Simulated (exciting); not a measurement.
Write the native input for exciting sodium that does the following.

| Property | Result |
| --- | --- |
| Task | optical spectrum by the Bethe-Salpeter equation |
| Functional | PBE |
| Potentials or basis | all-electron LAPW+lo, shipped species files, valence relativity zora |
| rgkmax | 6 |
| k mesh | 6 × 6 × 6 |
| Occupations | gaussian, width 0.005 eV |
| Spin | no spin polarisation |
| q or response mesh | 4 × 4 × 4 |
| BSE type | singlet |
| Scissor shift (eV) | 1.5 eV |
| gqmax (local fields) | 2 1/bohr |
| Broadening | 0.19048 eV |
| gmaxvr (cutoff of density and potential) | 14 1/bohr |
| lmaxapw (and lmaxmat) | 10 |
| lmaxvr | 8 |
| nempty | 12 |
| Valence relativity | zora |
| epsengy | 1e-05 Ha |
| epspot | 1e-05 Ha |
| maxscl | 60 |
| Muffin-tin radii | O 1.45, Li 1.7 bohr |

The system is Li2O.

```
O Li
1.0
     0.00000    2.32685    2.32685
     2.32685    0.00000    2.32685
     2.32685    2.32685    0.00000
O Li
1 2
Direct
  0.00000 0.00000 0.00000
  0.25000 0.25000 0.25000
  0.75000 0.75000 0.75000
```

The cell comes from a database or a generator and needn't be the stable form of this composition.

One way to write it, as run:

input.xml

```xml
<input>
  <title>Li2O</title>
  <structure speciespath="./" tshift="false">
    <crystal scale="1">
      <basevect>0.000000000000 4.397117513676 4.397117513676</basevect>
      <basevect>4.397117513676 0.000000000000 4.397117513676</basevect>
      <basevect>4.397117513676 4.397117513676 0.000000000000</basevect>
    </crystal>
    <species speciesfile="O.xml" rmt="1.45">
      <atom coord="0.000000000000 0.000000000000 0.000000000000"/>
    </species>
    <species speciesfile="Li.xml" rmt="1.7">
      <atom coord="0.250000000000 0.250000000000 0.250000000000"/>
      <atom coord="0.750000000000 0.750000000000 0.750000000000"/>
    </species>
  </structure>
  <groundstate do="fromscratch" ngridk="6 6 6" rgkmax="6" gmaxvr="14" lmaxapw="10" lmaxmat="10" lmaxvr="8" xctype="GGA_PBE" stype="Gaussian" swidth="0.00018375" nempty="12" ValenceRelativity="zora" epsengy="1e-05" epspot="1e-05" maxscl="60" outputlevel="normal"/>
  <xs xstype="BSE" ngridk="4 4 4" ngridq="4 4 4" vkloff="0.097 0.273 0.493" nempty="35" gqmax="2" broad="0.007" scissor="0.055124" tevout="true">
    <energywindow intv="0 0.7" points="250"/>
    <screening screentype="full" nempty="60"/>
    <BSE bsetype="singlet" nstlbse="3 6 1 3"/>
    <qpointset>
      <qpoint>0 0 0</qpoint>
    </qpointset>
  </xs>
</input>
```

Potentials or basis: all-electron LAPW+lo, shipped species files, valence relativity zora.

Launch:

```sh
$ OMP_NUM_THREADS=1 exciting_smp
```

Results of the run:

```
Band gap on the k mesh, mean-field level          : 4.97 eV, indirect (least direct gap 5.12 eV)
All electrons inside the program's atomic spheres : O 6.66; Li 2.18 (radii O 1.45, Li 1.7 bohr)
```

Caveat: the k mesh is far too coarse for exciton binding energies, which come out too large; the scissor shift is a trial value, not fitted to this crystal; spectra need much finer meshes, so this one isn't converged.

Run time: 8.7 min on 1 thread of Arm Neoverse V1, on a shared host, peak memory 0.26 GiB.
